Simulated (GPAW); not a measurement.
## HgS: single point with PBE

HgS:

```
Hg S
1.0
     0.00000    2.79076    2.79076
     2.79076    0.00000    2.79076
     2.79076    2.79076    0.00000
Hg S
1 1
Cartesian
  0.0000 0.0000 0.0000
  2.7908 2.7908 2.7908
```

Measurements of this composition are mostly on another form, of space group No. 152.

```json
{
 "Program": "GPAW 26.7.0",
 "Task": "single point",
 "Functional": "PBE",
 "Potentials or basis": "GPAW PAW data sets (gpaw-data 1.2.1)",
 "Cutoff": "600 eV",
 "Basis": "pw",
 "k mesh": "8 × 8 × 8",
 "Occupations": "gaussian, width 0.013 eV",
 "Spin": "no spin polarisation",
 "Maxiter": "150"
}
```

The pressure is -0.3 GPa and the band gap on the k mesh is none (metal or under the smearing width).

Levels at points of the mesh, in eV from the Fermi level:
```csv
k point,band 9,band 10,band 11,band 12,band 13,band 14
"(0.00, 0.00, 0.00)",-6.25,-1.20,-1.20,-1.20,-0.73,9.56
"(0.50, 0.50, 0.00)",-5.25,-4.28,-2.41,-2.41,-1.44,6.72
"(0.50, 0.50, 0.50)",-5.94,-4.81,0.14,0.14,3.21,4.90
```

It took 14 s on 1 thread of Arm Neoverse V2 (shared host), peak memory 0.16 GiB.

Spin-orbit coupling is left out, which matters for the levels of Hg.
